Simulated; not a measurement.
# TiSe2: the cell at several levels of theory, part 1 of 3

Aim: relax TiSe2 (CdI2 type) with PBE-D3(BJ), r2SCAN+rVV10 and PBE-D4 and see how far the functionals disagree on the cell.

Code: an electronic-structure code. PAW datasets, plane waves, zero pressure. (Simulation; spin polarisation is off.)

1 further run of the same task is left out (for a known fault of the program).

**What was measured.**

From “Effect of Cu intercalation and pressure on excitonic interaction in 1T-TiSe2”, 2019, arxiv:1902.02046, for a bulk crystal of TiSe2 at 300 K: lattice constant a 3.5395 ± 0.0003 Å.

A printed reference work, data compilation reports, for a bulk crystal of TiSe2: lattice constant c 6.0041 Å.

How close the calculation comes is told below.

## (1) Starting point

This is the cell as the run starts from it, not yet at rest; its lengths are not the crystal's.

The symmetry is P-3m1 (No. 164, trigonal); a = 4.116 Å, c = 6.315 Å in the conventional setting, 30.89 Å³ an atom. Ti has 6 Se at 2.91 Å; Se has 3 Ti at 2.91 Å.

The structure in full:

```
Ti Se
1.0
     4.11621    0.00000    0.00000
    -2.05810    3.56474    0.00000
     0.00000    0.00000    6.31514
Ti Se
1 2
Direct
  0.00000 0.00000 0.00000
  0.33333 0.66667 0.26485
  0.66667 0.33333 0.73515
```

## (2) Relaxing with PBE-D3(BJ)

The input, input.yaml:

```yaml
crystal:
  lattice:
    - [4.11620654, 0.0, 0.0]
    - [-2.05810327, 3.5647394309, 0.0]
    - [0.0, 0.0, 6.315142498]
  atoms:
    - { symbol: Ti, position: [0.0, 0.0, 0.0] }
    - { symbol: Se, position: [0.3333333333, 0.6666666667, 0.2648509118] }
    - { symbol: Se, position: [0.6666666667, 0.3333333333, 0.7351490882] }
kpoints:
  mp_grid: { grid: [6, 6, 4] }
hamiltonian:
  xc: pbe
  dispersion: d3bj
scf:
  occupations: { method: fermi_dirac, width: 0.02 }
relax:
  f_tol: 0.005
  cell: {}
```

Command:

```bash
$ dft run input.yaml --threads 4 --pin off --max-ram 7372MiB --backend cpu --events-out ev --progress --plain --runs-dir out
```

Standard output:

```text
Warning: RAYON_NUM_THREADS=4 ignored (pool sized by the plan → 4); use --threads N
Engine: dft, x86_64-unknown-linux-gnu
Pseudopotentials: kind: paw
Pseudopotential: Ti, paw, valence charge 12, recommended cutoff 420 eV (normal), Ti.paw
Pseudopotential: Se, paw, valence charge 16, recommended cutoff 420 eV (normal), Se.paw
Functional definition: PBE
  parameter kappa = 0.804
  parameter beta = 0.06672455060314922
  exchange = pbe_x(kappa = kappa, mu = beta*pi^2/3)
  correlation = pbe_c(beta = beta)
Crystal: 3 atoms, lattice volume = 92.663 Å³
Basis set: ecut = 420 eV, 1785 PW (Γ), exchange–correlation on 60×60×90 points (8 copies of the dense FFT grid, shifted against one another)
Bands: 27, of which v1, the nominal top of the filled ones, is band 22 counted from 1 (21 counted from 0)
Symmetry: 12 space group operations
Space group: P-3m1 (ITA 164), of the structure as read, at distance tolerance 4.5e-5 Å
k-points: 24 of 144
Non-local potential: Ti, projectors of the file, l = 0: 3, l = 1: 2, l = 2: 3, l = 3: 1
Non-local potential: Se, projectors of the file, l = 0: 2, l = 1: 2, l = 2: 3, l = 3: 1
PAW form: soft (Blöchl's): semilocal exchange-correlation on the pseudo side does not see the compensation charge
PAW one-centre angular grid: Ti, 590 points (default); XC on 64 Gauss nodes
PAW one-centre angular grid: Se, 590 points (default); XC on 64 Gauss nodes
Initial density: superposition of atomic densities (neutral atoms: chi_scale 0, normalization atom), corrected by the library's trained network
Initial wavefunctions: pseudopotential atomic-orbital guess
Functional: x = pbe(κ = 0.804, μ = 0.2195149727645171), c = pbe(β = 0.06672455060314922)
SCF iter   1: F=—  HF=-13440.270219 eV  |F-HF|=—  |Δ(HF+E_count)|=         —  Δρ=2.44e-3  dr2=6.30e-3  ethr=1.77e-3  ⟨swp⟩=6.0  Hψ=2463  notcnv=0
preconditioner: auto → LDOS  [insulator: Δε(μ)=0.119 eV  Ē_g=5.348 eV  σ=0.020 eV  W_gap=0.84  n_scr=22 (ndim 8)  ℏωp=15.4 eV  f_vac=0.081  D(μ)=0.68/eV (n_scr^D=2)  ε∞_Penn≈9.3  β→1.0]
SCF iter   2: F=—  HF=-13440.274508 eV  |F-HF|=—  |Δ(HF+E_count)|=   4.29e-3  Δρ=4.84e-3  dr2=4.15e-2  ethr=1.43e-5  ⟨swp⟩=2.0  Hψ=1150  notcnv=0
SCF iter   3: F=—  HF=-13440.272082 eV  |F-HF|=—  |Δ(HF+E_count)|=   2.43e-3  Δρ=2.18e-3  dr2=1.03e-2  ethr=1.43e-5  ⟨swp⟩=2.1  Hψ=935  notcnv=0
SCF iter   4: F=—  HF=-13440.271334 eV  |F-HF|=—  |Δ(HF+E_count)|=   7.48e-4  Δρ=5.72e-4  dr2=4.57e-4  ethr=1.43e-5  ⟨swp⟩=2.0  Hψ=882  notcnv=0
SCF iter   5: F=—  HF=-13440.271269 eV  |F-HF|=—  |Δ(HF+E_count)|=   6.50e-5  Δρ=1.31e-4  dr2=2.55e-5  ethr=1.04e-6  ⟨swp⟩=2.0  Hψ=774  notcnv=0
SCF iter   6: F=—  HF=-13440.271235 eV  |F-HF|=—  |Δ(HF+E_count)|=   3.38e-5  Δρ=1.00e-5  dr2=1.15e-7  ethr=5.80e-8  ⟨swp⟩=1.4  Hψ=657  notcnv=0
SCF iter   7: F=-13440.271235 eV  HF=-13440.271235 eV  |F-HF|=5.30e-9  |Δ(HF+E_count)|=   5.94e-8  Δρ=3.01e-6  dr2=8.09e-9  ethr=2.27e-10  ⟨swp⟩=4.0  Hψ=2263  notcnv=0
SCF 1 converged in 7 iterations: F = -13440.271235 eV  dr2 = 8.09e-9
relax step   1: F+E_penalty+E_count = -13440.27123497 eV  Δ(F+E_penalty+E_count) = +0.000e0 eV  max|allowed force component| = 1.983e0 eV/Å  Δτ_max = 0.0000 Å  P = -15.331 GPa  Ω = 92.663 Å³  (7 SCF iters, dr2 threshold 1.00e-7 eV, accepted)
Crystal: 3 atoms, lattice volume = 81.120 Å³
Basis set: ecut = 420 eV, 1617 PW (Γ), exchange–correlation on 60×60×90 points (8 copies of the dense FFT grid, shifted against one another)
Initial density: handed on by an earlier stage of this run
Initial wavefunctions: those handed on with the density
iter 1 solved again at ethr=1.74e-3 eV; its pass at ethr=3.10e-3 eV (dr2=7.64e-1 eV) is discarded
SCF iter   1: F=—  HF=-13441.777069 eV  |F-HF|=—  |Δ(HF+E_count)|=         —  Δρ=1.99e-2  dr2=7.58e-1  ethr=1.74e-3  ⟨swp⟩=1.0  Hψ=3190  notcnv=0
preconditioner: auto → LDOS  [metal: Δε(μ)=0.002 eV  Ē_g=5.980 eV  σ=0.020 eV  W_gap=0.03  n_scr=22 (ndim 8)  ℏωp=16.5 eV  f_vac=0.097  D(μ)=3.27/eV (n_scr^D=22)  β→1.0]
SCF iter   2: F=—  HF=-13441.725487 eV  |F-HF|=—  |Δ(HF+E_count)|=   5.16e-2  Δρ=9.32e-3  dr2=1.39e-1  ethr=1.72e-3  ⟨swp⟩=2.0  Hψ=910  notcnv=0
SCF iter   3: F=—  HF=-13441.712561 eV  |F-HF|=—  |Δ(HF+E_count)|=   1.29e-2  Δρ=1.62e-3  dr2=2.61e-3  ethr=3.16e-4  ⟨swp⟩=2.0  Hψ=912  notcnv=0
SCF iter   4: F=—  HF=-13441.712256 eV  |F-HF|=—  |Δ(HF+E_count)|=   3.05e-4  Δρ=8.38e-4  dr2=8.82e-4  ethr=5.93e-6  ⟨swp⟩=2.0  Hψ=1297  notcnv=0
SCF iter   5: F=—  HF=-13441.712062 eV  |F-HF|=—  |Δ(HF+E_count)|=   1.94e-4  Δρ=3.01e-4  dr2=9.80e-5  ethr=2.01e-6  ⟨swp⟩=2.0  Hψ=912  notcnv=0
SCF iter   6: F=—  HF=-13441.712025 eV  |F-HF|=—  |Δ(HF+E_count)|=   3.74e-5  Δρ=1.17e-4  dr2=1.62e-5  ethr=2.23e-7  ⟨swp⟩=2.4  Hψ=1117  notcnv=0
SCF iter   7: F=—  HF=-13441.712022 eV  |F-HF|=—  |Δ(HF+E_count)|=   2.22e-6  Δρ=2.50e-5  dr2=7.33e-7  ethr=3.69e-8  ⟨swp⟩=2.0  Hψ=787  notcnv=0
SCF iter   8: F=-13441.712022 eV  HF=-13441.712022 eV  |F-HF|=3.46e-9  |Δ(HF+E_count)|=   1.19e-8  Δρ=2.69e-6  dr2=6.64e-9  ethr=6.82e-10  ⟨swp⟩=4.0  Hψ=2101  notcnv=0
SCF 2 converged in 8 iterations: F = -13441.712022 eV  dr2 = 6.64e-9
relax step   2: F+E_penalty+E_count = -13441.71202235 eV  Δ(F+E_penalty+E_count) = -1.441e0 eV  max|allowed force component| = 5.044e-1 eV/Å  Δτ_max = 0.1755 Å  P = -9.686 GPa  Ω = 81.120 Å³  energy of the carried Pulay correction = +4.443e-4 eV  (8 SCF iters, dr2 threshold 3.00e-7 eV, accepted)
Crystal: 3 atoms, lattice volume = 72.097 Å³
Basis set: ecut = 420 eV, 1389 PW (Γ), exchange–correlation on 60×60×90 points (8 copies of the dense FFT grid, shifted against one another)
iter 1 solved again at ethr=2.89e-3 eV; its pass at ethr=3.10e-3 eV (dr2=1.27e0 eV) is discarded
SCF iter   1: F=—  HF=-13442.289856 eV  |F-HF|=—  |Δ(HF+E_count)|=         —  Δρ=2.63e-2  dr2=1.27e0  ethr=2.89e-3  ⟨swp⟩=1.0  Hψ=3199  notcnv=0
preconditioner: auto → LDOS  [metal: Δε(μ)=0.031 eV  Ē_g=6.592 eV  σ=0.020 eV  W_gap=0.37  n_scr=22 (ndim 8)  ℏωp=17.5 eV  f_vac=0.077  D(μ)=3.98/eV (n_scr^D=36)  β→1.0]
SCF iter   2: F=—  HF=-13442.194518 eV  |F-HF|=—  |Δ(HF+E_count)|=   9.53e-2  Δρ=8.61e-3  dr2=8.39e-2  ethr=2.88e-3  ⟨swp⟩=2.0  Hψ=903  notcnv=0
SCF iter   3: F=—  HF=-13442.188051 eV  |F-HF|=—  |Δ(HF+E_count)|=   6.47e-3  Δρ=3.54e-3  dr2=1.09e-2  ethr=1.91e-4  ⟨swp⟩=2.0  Hψ=997  notcnv=0  defer=1
SCF iter   4: F=—  HF=-13442.186386 eV  |F-HF|=—  |Δ(HF+E_count)|=   1.66e-3  Δρ=7.52e-4  dr2=6.66e-4  ethr=2.47e-5  ⟨swp⟩=3.0  Hψ=1293  notcnv=0  defer=1
SCF iter   5: F=—  HF=-13442.186221 eV  |F-HF|=—  |Δ(HF+E_count)|=   1.65e-4  Δρ=1.46e-4  dr2=1.22e-5  ethr=1.51e-6  ⟨swp⟩=2.9  Hψ=1257  notcnv=0  defer=1
SCF iter   6: F=—  HF=-13442.186212 eV  |F-HF|=—  |Δ(HF+E_count)|=   8.46e-6  Δρ=4.96e-5  dr2=2.22e-6  ethr=2.76e-8  ⟨swp⟩=2.0  Hψ=1159  notcnv=0  defer=1
SCF iter   7: F=-13442.186212 eV  HF=-13442.186212 eV  |F-HF|=1.30e-7  |Δ(HF+E_count)|=   2.05e-7  Δρ=1.42e-5  dr2=1.86e-7  ethr=6.82e-10  ⟨swp⟩=2.7  Hψ=2472  notcnv=0
SCF 3 converged in 7 iterations: F = -13442.186212 eV  dr2 = 1.86e-7
relax step   3: F+E_penalty+E_count = -13442.18621209 eV  Δ(F+E_penalty+E_count) = -4.742e-1 eV  max|allowed force component| = 4.495e-1 eV/Å  Δτ_max = 0.0089 Å  P = -3.454 GPa  Ω = 72.097 Å³  energy of the carried Pulay correction = +8.352e-4 eV  (7 SCF iters, dr2 threshold 3.00e-7 eV, accepted)
Crystal: 3 atoms, lattice volume = 63.499 Å³
Basis set: ecut = 420 eV, 1249 PW (Γ), exchange–correlation on 60×60×90 points (8 copies of the dense FFT grid, shifted against one another)
SCF iter   1: F=—  HF=-13442.686979 eV  |F-HF|=—  |Δ(HF+E_count)|=         —  Δρ=3.46e-2  dr2=2.14e0  ethr=3.10e-3  ⟨swp⟩=4.8  Hψ=2365  notcnv=0
preconditioner: auto → LDOS  [insulator: Δε(μ)=0.071 eV  Ē_g=6.934 eV  σ=0.020 eV  W_gap=0.71  n_scr=22 (ndim 8)  ℏωp=18.6 eV  f_vac=0.019  D(μ)=1.31/eV (n_scr^D=2)  ε∞_Penn≈8.2  β→1.0]
SCF iter   2: F=—  HF=-13442.757708 eV  |F-HF|=—  |Δ(HF+E_count)|=   7.07e-2  Δρ=3.83e-2  dr2=2.56e0  ethr=3.10e-3  ⟨swp⟩=2.8  Hψ=1085  notcnv=0  defer=9
SCF iter   3: F=—  HF=-13442.469706 eV  |F-HF|=—  |Δ(HF+E_count)|=   2.88e-1  Δρ=9.75e-3  dr2=1.48e-1  ethr=3.10e-3  ⟨swp⟩=2.0  Hψ=851  notcnv=0  defer=9
SCF iter   4: F=—  HF=-13442.454002 eV  |F-HF|=—  |Δ(HF+E_count)|=   1.57e-2  Δρ=7.77e-4  dr2=5.47e-4  ethr=3.36e-4  ⟨swp⟩=2.1  Hψ=872  notcnv=0  defer=6
SCF iter   5: F=—  HF=-13442.454030 eV  |F-HF|=—  |Δ(HF+E_count)|=   2.83e-5  Δρ=2.33e-4  dr2=2.11e-5  ethr=1.24e-6  ⟨swp⟩=2.0  Hψ=1158  notcnv=0  defer=6
SCF iter   6: F=—  HF=-13442.454024 eV  |F-HF|=—  |Δ(HF+E_count)|=   6.62e-6  Δρ=1.00e-4  dr2=8.28e-6  ethr=4.79e-8  ⟨swp⟩=2.0  Hψ=1146  notcnv=0  defer=6
SCF iter   7: F=—  HF=-13442.454023 eV  |F-HF|=—  |Δ(HF+E_count)|=   2.55e-7  Δρ=2.58e-5  dr2=3.13e-7  ethr=6.82e-10  ⟨swp⟩=3.2  Hψ=2535  notcnv=0
SCF iter   8: F=-13442.454023 eV  HF=-13442.454023 eV  |F-HF|=7.39e-10  |Δ(HF+E_count)|=   1.02e-7  Δρ=5.98e-6  dr2=2.58e-8  ethr=6.82e-10  ⟨swp⟩=4.1  Hψ=1979  notcnv=0
SCF 4 converged in 8 iterations: F = -13442.454023 eV  dr2 = 2.58e-8
relax step   4: F+E_penalty+E_count = -13442.45402346 eV  Δ(F+E_penalty+E_count) = -2.678e-1 eV  max|allowed force component| = 5.201e-2 eV/Å  Δτ_max = 0.1519 Å  P = -1.137 GPa  Ω = 63.499 Å³  energy of the carried Pulay correction = +1.250e-3 eV  (8 SCF iters, dr2 threshold 3.00e-7 eV, accepted)
Crystal: 3 atoms, lattice volume = 60.892 Å³
Basis set: ecut = 420 eV, 1159 PW (Γ), exchange–correlation on 60×60×90 points (8 copies of the dense FFT grid, shifted against one another)
iter 1 solved again at ethr=6.83e-4 eV; its pass at ethr=3.10e-3 eV (dr2=3.01e-1 eV) is discarded
SCF iter   1: F=—  HF=-13442.488294 eV  |F-HF|=—  |Δ(HF+E_count)|=         —  Δρ=1.29e-2  dr2=3.00e-1  ethr=6.83e-4  ⟨swp⟩=1.0  Hψ=3179  notcnv=0
preconditioner: auto → LDOS  [insulator: Δε(μ)=0.054 eV  Ē_g=7.274 eV  σ=0.020 eV  W_gap=0.59  n_scr=22 (ndim 8)  ℏωp=19.0 eV  f_vac=0.016  D(μ)=1.62/eV (n_scr^D=10)  ε∞_Penn≈7.8  β→1.0]
SCF iter   2: F=—  HF=-13442.478368 eV  |F-HF|=—  |Δ(HF+E_count)|=   9.93e-3  Δρ=9.37e-3  dr2=1.53e-1  ethr=6.83e-4  ⟨swp⟩=2.1  Hψ=922  notcnv=0
SCF iter   3: F=—  HF=-13442.459040 eV  |F-HF|=—  |Δ(HF+E_count)|=   1.93e-2  Δρ=1.10e-3  dr2=1.17e-3  ethr=3.47e-4  ⟨swp⟩=2.0  Hψ=902  notcnv=0  defer=1
SCF iter   4: F=—  HF=-13442.458981 eV  |F-HF|=—  |Δ(HF+E_count)|=   5.92e-5  Δρ=2.16e-4  dr2=2.91e-5  ethr=2.67e-6  ⟨swp⟩=1.7  Hψ=712  notcnv=0  defer=1
SCF iter   5: F=—  HF=-13442.458990 eV  |F-HF|=—  |Δ(HF+E_count)|=   8.77e-6  Δρ=9.71e-5  dr2=6.52e-6  ethr=6.62e-8  ⟨swp⟩=2.0  Hψ=844  notcnv=0  defer=2
SCF iter   6: F=—  HF=-13442.458989 eV  |F-HF|=—  |Δ(HF+E_count)|=   4.28e-7  Δρ=2.77e-5  dr2=7.10e-7  ethr=1.48e-8  ⟨swp⟩=2.0  Hψ=831  notcnv=0  defer=1
SCF iter   7: F=-13442.458989 eV  HF=-13442.458989 eV  |F-HF|=9.99e-9  |Δ(HF+E_count)|=   2.94e-8  Δρ=5.51e-6  dr2=1.84e-8  ethr=6.82e-10  ⟨swp⟩=4.0  Hψ=1941  notcnv=0
SCF 5 converged in 7 iterations: F = -13442.458989 eV  dr2 = 1.84e-8
relax step   5: F+E_penalty+E_count = -13442.45898923 eV  Δ(F+E_penalty+E_count) = -4.966e-3 eV  max|allowed force component| = 6.716e-2 eV/Å  Δτ_max = 0.0408 Å  P = +0.563 GPa  Ω = 60.892 Å³  energy of the carried Pulay correction = +1.385e-3 eV  (7 SCF iters, dr2 threshold 3.00e-7 eV, accepted)
Crystal: 3 atoms, lattice volume = 61.757 Å³
Basis set: ecut = 420 eV, 1201 PW (Γ), exchange–correlation on 60×60×90 points (8 copies of the dense FFT grid, shifted against one another)
iter 1 solved again at ethr=6.46e-5 eV; its pass at ethr=3.10e-3 eV (dr2=2.84e-2 eV) is discarded
SCF iter   1: F=—  HF=-13442.465709 eV  |F-HF|=—  |Δ(HF+E_count)|=         —  Δρ=3.68e-3  dr2=2.66e-2  ethr=6.46e-5  ⟨swp⟩=1.0  Hψ=2622  notcnv=0
preconditioner: auto → LDOS  [metal: Δε(μ)=0.005 eV  Ē_g=7.363 eV  σ=0.020 eV  W_gap=0.07  n_scr=22 (ndim 8)  ℏωp=18.9 eV  f_vac=0.020  D(μ)=2.12/eV (n_scr^D=22)  β→1.0]
SCF iter   2: F=—  HF=-13442.463852 eV  |F-HF|=—  |Δ(HF+E_count)|=   1.86e-3  Δρ=2.66e-3  dr2=1.15e-2  ethr=6.05e-5  ⟨swp⟩=2.2  Hψ=928  notcnv=0
SCF iter   3: F=—  HF=-13442.462426 eV  |F-HF|=—  |Δ(HF+E_count)|=   1.43e-3  Δρ=4.73e-4  dr2=2.91e-4  ethr=2.62e-5  ⟨swp⟩=2.0  Hψ=911  notcnv=0
SCF iter   4: F=—  HF=-13442.462408 eV  |F-HF|=—  |Δ(HF+E_count)|=   1.80e-5  Δρ=1.20e-4  dr2=1.08e-5  ethr=6.62e-7  ⟨swp⟩=2.4  Hψ=1154  notcnv=0
SCF iter   5: F=—  HF=-13442.462402 eV  |F-HF|=—  |Δ(HF+E_count)|=   6.29e-6  Δρ=3.28e-5  dr2=5.36e-7  ethr=2.46e-8  ⟨swp⟩=2.0  Hψ=1148  notcnv=0
SCF iter   6: F=-13442.462402 eV  HF=-13442.462402 eV  |F-HF|=1.00e-8  |Δ(HF+E_count)|=   2.49e-7  Δρ=1.04e-5  dr2=4.60e-8  ethr=6.82e-10  ⟨swp⟩=4.0  Hψ=2090  notcnv=0
SCF 6 converged in 6 iterations: F = -13442.462402 eV  dr2 = 4.60e-8
relax step   6: F+E_penalty+E_count = -13442.46240238 eV  Δ(F+E_penalty+E_count) = -3.413e-3 eV  max|allowed force component| = 8.289e-3 eV/Å  Δτ_max = 0.0144 Å  P = +0.004 GPa  Ω = 61.757 Å³  energy of the carried Pulay correction = +1.339e-3 eV  (6 SCF iters, dr2 threshold 3.00e-7 eV, accepted)
Crystal: 3 atoms, lattice volume = 61.735 Å³
iter 1 solved again at ethr=5.95e-8 eV; its pass at ethr=3.10e-3 eV (dr2=2.62e-5 eV) is discarded
SCF iter   1: F=—  HF=-13442.462415 eV  |F-HF|=—  |Δ(HF+E_count)|=         —  Δρ=1.19e-4  dr2=2.49e-5  ethr=5.95e-8  ⟨swp⟩=2.2  Hψ=2515  notcnv=0
preconditioner: auto → LDOS  [metal: Δε(μ)=0.014 eV  Ē_g=7.324 eV  σ=0.020 eV  W_gap=0.17  n_scr=22 (ndim 8)  ℏωp=18.9 eV  f_vac=0.019  D(μ)=2.13/eV (n_scr^D=22)  β→1.0]
SCF iter   2: F=—  HF=-13442.462421 eV  |F-HF|=—  |Δ(HF+E_count)|=   5.95e-6  Δρ=7.52e-5  dr2=9.62e-6  ethr=5.67e-8  ⟨swp⟩=2.0  Hψ=788  notcnv=0
SCF iter   3: F=—  HF=-13442.462415 eV  |F-HF|=—  |Δ(HF+E_count)|=   5.68e-6  Δρ=1.00e-5  dr2=1.25e-7  ethr=2.19e-8  ⟨swp⟩=2.0  Hψ=784  notcnv=0
SCF iter   4: F=—  HF=-13442.462414 eV  |F-HF|=—  |Δ(HF+E_count)|=   9.74e-7  Δρ=2.39e-6  dr2=4.09e-9  ethr=1.66e-11  ⟨swp⟩=3.0  Hψ=2442  notcnv=0
SCF iter   5: F=-13442.462414 eV  HF=-13442.462414 eV  |F-HF|=1.20e-10  |Δ(HF+E_count)|=  8.11e-10  Δρ=5.61e-7  dr2=2.08e-10  ethr=9.29e-12  ⟨swp⟩=2.0  Hψ=2104  notcnv=0
SCF 7 converged in 5 iterations: F = -13442.462414 eV  dr2 = 2.08e-10
relax step   7: F+E_penalty+E_count = -13442.46241410 eV  Δ(F+E_penalty+E_count) = -1.172e-5 eV  max|allowed force component| = 1.072e-3 eV/Å  Δτ_max = 0.0009 Å  P = -0.008 GPa  Ω = 61.735 Å³  energy of the carried Pulay correction = +1.341e-3 eV  (5 SCF iters, dr2 threshold 7.31e-9 eV, accepted)
Basis set: ecut = 420 eV, 1201 PW (Γ), exchange–correlation on 48×48×80 points (8 copies of the dense FFT grid, shifted against one another)
Initial wavefunctions: pseudopotential atomic-orbital guess (no wavefunctions were taken with the density)
iter 1 solved again at ethr=1.27e-7 eV; its pass at ethr=3.10e-3 eV (dr2=5.58e-5 eV) is discarded
SCF iter   1: F=—  HF=-13442.460224 eV  |F-HF|=—  |Δ(HF+E_count)|=         —  Δρ=2.56e-4  dr2=4.61e-6  ethr=1.27e-7  ⟨swp⟩=3.0  Hψ=3938  notcnv=0
preconditioner: auto → LDOS  [metal: Δε(μ)=0.014 eV  Ē_g=7.325 eV  σ=0.020 eV  W_gap=0.17  n_scr=22 (ndim 8)  ℏωp=18.9 eV  f_vac=0.019  D(μ)=2.12/eV (n_scr^D=22)  β→1.0]
SCF iter   2: F=—  HF=-13442.460292 eV  |F-HF|=—  |Δ(HF+E_count)|=   6.75e-5  Δρ=7.10e-5  dr2=3.02e-6  ethr=1.05e-8  ⟨swp⟩=2.0  Hψ=1174  notcnv=0
SCF iter   3: F=—  HF=-13442.460290 eV  |F-HF|=—  |Δ(HF+E_count)|=   1.74e-6  Δρ=1.61e-5  dr2=1.26e-7  ethr=6.86e-9  ⟨swp⟩=2.0  Hψ=1172  notcnv=0
SCF iter   4: F=—  HF=-13442.460290 eV  |F-HF|=—  |Δ(HF+E_count)|=   1.84e-8  Δρ=5.40e-6  dr2=2.59e-8  ethr=2.85e-10  ⟨swp⟩=2.0  Hψ=1148  notcnv=0
SCF iter   5: F=—  HF=-13442.460290 eV  |F-HF|=—  |Δ(HF+E_count)|=   2.78e-9  Δρ=2.30e-6  dr2=4.92e-9  ethr=5.90e-11  ⟨swp⟩=3.0  Hψ=1109  notcnv=0
SCF iter   6: F=—  HF=-13442.460290 eV  |F-HF|=—  |Δ(HF+E_count)|=  2.91e-11  Δρ=8.10e-7  dr2=6.48e-10  ethr=1.12e-11  ⟨swp⟩=1.1  Hψ=651  notcnv=0
SCF iter   7: F=—  HF=-13442.460290 eV  |F-HF|=—  |Δ(HF+E_count)|=  5.46e-12  Δρ=2.65e-7  dr2=5.42e-11  ethr=1.47e-12  ⟨swp⟩=2.0  Hψ=783  notcnv=0
SCF iter   8: F=-13442.460290 eV  HF=-13442.460290 eV  |F-HF|=0.00e0  |Δ(HF+E_count)|=  1.82e-12  Δρ=4.66e-8  dr2=1.06e-12  ethr=1.00e-12  ⟨swp⟩=5.0  Hψ=2502  notcnv=0
SCF 8 converged in 8 iterations: F = -13442.460290 eV  dr2 = 1.06e-12
relax step   8: F+E_penalty+E_count = -13442.46028997 eV  Δ(F+E_penalty+E_count) = +2.124e-3 eV  max|allowed force component| = 3.121e-4 eV/Å  Δτ_max = 0.0000 Å  P = -0.003 GPa  Ω = 61.735 Å³  stress off target by 4.28e-3 GPa  SCF on the basis re-selected at this cell (its energy is not comparable with the rows above)  (8 SCF iters)
basis re-selected at this cell: Δ(F+E_penalty+E_count) = +2.124e-3 eV, ΔP = +0.006 GPa vs the last step (what re-selecting the basis moved, of the pressure what is left beyond the Pulay correction that the steps carried, after the strain that the cell walked since its last selection, with what the two solves' SCF thresholds leave and, on support functions, any second-order correction that the steps lacked; it is no measure of the basis error at this ecutwfc). The dense FFT grid was sized anew with the basis: this SCF ran on 24×24×40 points, the steps before it on 30×30×45, so part of this shift can come from that change (see relax.cell in the input reference). This SCF's stress stands 4.28e-3 GPa from its target on what of the cell is left free (relax.cell.stress_tol is 5.00e-2 GPa) and its largest allowed force component is 3.12e-4 eV/Å (relax.f_tol is 5.00e-3 eV/Å): within both
SCF converged after 8 iterations
Free energy (F): -13442.460290 eV
Harris-Foulkes:  -13442.460290 eV  (|F-HF|=0.00e0)
Internal energy: -13442.457813 eV  (E = F + TS)
E sigma→0 (E₀):  -13442.459051 eV
Entropy (-TS):   -0.002477 eV (-0.826 meV/atom)
Fermi energy:    10.430224 eV
--- Per-component energies (eV) ---
  E_band       = -888.586955
  E_kinetic    = 510.973050
  E_local      = -5538.263009  (includes V_loc(G=0)·N_el)
  E_nonlocal   = -1184.901055
  E_hartree    = 2687.660351
  E_xc         = -307.617207
  E_vxc        = -320.639262  (∫ρ·V_xc dr)
  E_paw        = -4869.092003  (= ΣΔE_a)
  E_vpaw       = 268.923665  (= ΣTr[D̂ρ^β])
  E_aug_tail   = -0.001080  (compensation charges beyond the density's cutoff)
  E_ewald      = -4739.869039
  E_disp       = -1.347820  (pairwise vdW)
  E_smearing   = -0.002477  (= −TS)
  E_closure    = -0.000000  (closes the sum)
  Σ components = -13442.460290   (vs F -13442.460290, Δ=0.00e0)
--- Forces (eV/Å), atoms counted from 1 ---
  atom   1  Ti     0.00000000     0.00000000     0.00000000
  atom   2  Se     0.00000000     0.00000000    -0.00031213
  atom   3  Se     0.00000000    -0.00000000     0.00031213
  max |Σ_I F_I| component: 5.42e-20 eV/Å
--- Stress (GPa, compression-positive) ---
       -0.004285       0.000000      -0.000000
       -0.000000      -0.004285       0.000000
       -0.000000       0.000000       0.000098
  P = ⅓ Tr σ = -0.0028 GPa (-0.028 kbar)
--- Relaxed structure (7 steps of the walk, 7 accepted, 1 SCFs on fresh bases) ---
  F+E_penalty+E_count = -13442.46028997 eV   max|allowed force component| = 3.121e-4 eV/Å   (the final SCF, on the basis selected at the relaxed cell)
  cell:  # Å, volume = 61.7346 Å³
    - [3.477015138469345, 3.5037378544100643e-34, -6.751220876264908e-17]
    - [-1.7385075692346725, 3.01118343925752, 3.375610438132454e-17]
    - [-1.0357818893331802e-16, 8.60077495571872e-33, 5.8963749395155025]
  atoms:
    - { symbol: Ti, position: [3.011299151978537e-34, -1.0493569916716244e-34, -9.156422976077961e-20] }
    - { symbol: Se, position: [0.3333333333333333, 0.6666666666666666, 0.2640294766618629] }
    - { symbol: Se, position: [0.6666666666666666, 0.3333333333333333, 0.7359705233381371] }
```

It took 7.2 s on 4 threads of Intel Xeon Platinum 8375C at 2.90GHz (Ice Lake), shared host; peak memory 0.53 GiB.

The path of the relaxation:

```tsv
step	energy change (meV/atom)	largest force (eV/Å)	pressure (GPa)	volume (Å³/atom)
1	0.0	1.9834	-15.33	30.888
2	-480.3	0.5044	-9.69	27.040
3	-638.3	0.4495	-3.45	24.032
4	-727.6	0.0520	-1.14	21.166
5	-729.3	0.0672	0.56	20.297
6	-730.4	0.0083	0.00	20.586
7	-730.4	0.0011	-0.01	20.578
8	-729.7	0.0003	0.00	20.578
```

Step 8 solves the same cell on a plane-wave basis chosen anew, so the energy can jump there without a move.

The table lists every geometry solved, with passes on a fresh basis, whose energies don't compare exactly with the rows above.

```
                       before   after    change
                a (Å)   4.116   3.477  -15.53 %
                c (Å)   6.315   5.896   -6.63 %
     volume (Å³/atom)  30.888  20.578  -33.38 %
shortest distance (Å)   2.906   2.540  -12.58 %
          space group   P-3m1   P-3m1      same
```

(Continued in part 2 of 3.)
